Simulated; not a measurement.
The calculation used an electronic-structure code, DFT PBEsol, scalar-relativistic, plane waves, PAW.

Settings: cutoff 420 eV, Γ-centred mesh 9×9×4 on the computed 3-atom cell, Gaussian smearing of 0.02 eV; no spin polarisation.

Structure with the computed forces (eV/Å) in the last three columns:

```xyz
3
Lattice="4.4942 0.0332 -0.0862 -2.2183 3.8811 0.1098 -0.1362 0.1217 7.0497" Properties=species:S:1:pos:R:3:forces:R:3 pbc="T T T" pressure_GPa=-4.58
Bi   -0.0149   -0.0247    0.0498   -0.1610    0.1490    0.3300
Te   -0.0209    2.6398    1.9067    0.2880   -0.2500   -0.9290
Br    2.1755    1.4209    5.1168   -0.1270    0.1010    0.6000
```

Stress tensor (GPa, compression positive):

```
-4.28 -0.61  1.11
-0.61 -4.95 -0.94
 1.11 -0.94 -4.52
```

Spin–orbit coupling is left out, which can shift energies with elements as heavy as these. The cell holds layers, and where no dispersion correction was added their binding is poorly described.

Cost: the PBEsol single point behind this (3 atoms in its input) took 80 s of wall time on one thread (processor not recorded). Command: `dft run input.yaml --threads 1 --pin off --max-ram 1331MiB --backend cpu --events-out ev --progress --plain --runs-dir out`. The program was a development build.
